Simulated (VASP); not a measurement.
Set up this calculation in VASP 6.6.1, as the native input.

```
Task                   : relaxation of cell and atoms
Functional             : PBE
Dispersion             : rVV10
Potentials or basis    : VASP PAW PBE potentials, release 64 (Te, In_d)
Cutoff                 : 600 eV
k mesh                 : 8 × 8 × 8
Occupations            : fermi-dirac, width 0.05 eV
Spin                   : no spin polarisation
Further INCAR settings : ALGO = Normal; EDIFF = 1e-06; IBRION = 2; EDIFFG = -0.01; NSW = 60; ISIF = 3
```

The structure of InTe lies in POSCAR:

```
InTe
1.0
    0.0000000000      3.0800000000      3.0800000000
    3.0800000000      0.0000000000      3.0800000000
    3.0800000000      3.0800000000      0.0000000000
Te In
1 1
Direct
    0.5000000000      0.5000000000      0.5000000000
    0.0000000000      0.0000000000      0.0000000000
```

These files were run (other wordings do the same):

INCAR

```
PREC = Accurate ; ENCUT = 600
EDIFF = 1E-6 ; ISMEAR = -1
SIGMA = 0.05 ; LREAL = F
LASPH = T ; NELM = 60
ALGO = Normal ; ISIF = 3
LWAVE = F ; LCHARG = F
GGA = PE ; LUSE_VDW = T
IVDW_NL = 2 ; BPARAM = 10.0
CPARAM = 0.0093 ; IBRION = 2
NSW = 60 ; EDIFFG = -0.01
```

KPOINTS

```
Automatic mesh
0
Gamma
  8 8 8
```

Potentials or basis: VASP PAW PBE potentials, release 64 (Te, In_d).

The run is started by

```sh
$ cat potpaw_PBE.64/Te/POTCAR potpaw_PBE.64/In_d/POTCAR > POTCAR
$ mpirun -np 1 vasp_std > vasp.out
```

It gave:

```json
{
 "Relaxed volume": "30.48 Å³/atom",
 "Relaxed cell": "a = 4.417 Å, b = 4.417 Å, c = 4.417 Å, α = 60.00°, β = 60.00°, γ = 60.00°",
 "Space group after relaxing (to 0.05 Å)": "Fm-3m (No. 225)",
 "Energy gained by relaxing": "7.6 meV/atom",
 "Ionic steps": "3",
 "Pressure after relaxing": "0.0 GPa",
 "Band gap on the k mesh": "none (metal or under the smearing width)"
}
```

Caveat: pairwise dispersion overbinds metals, which lowers pressure and volume.

It took 3.3 min on 1 thread of Intel(R) Xeon(R) Platinum 8488C (Sapphire Rapids) (shared host), peak memory 0.37 GiB.
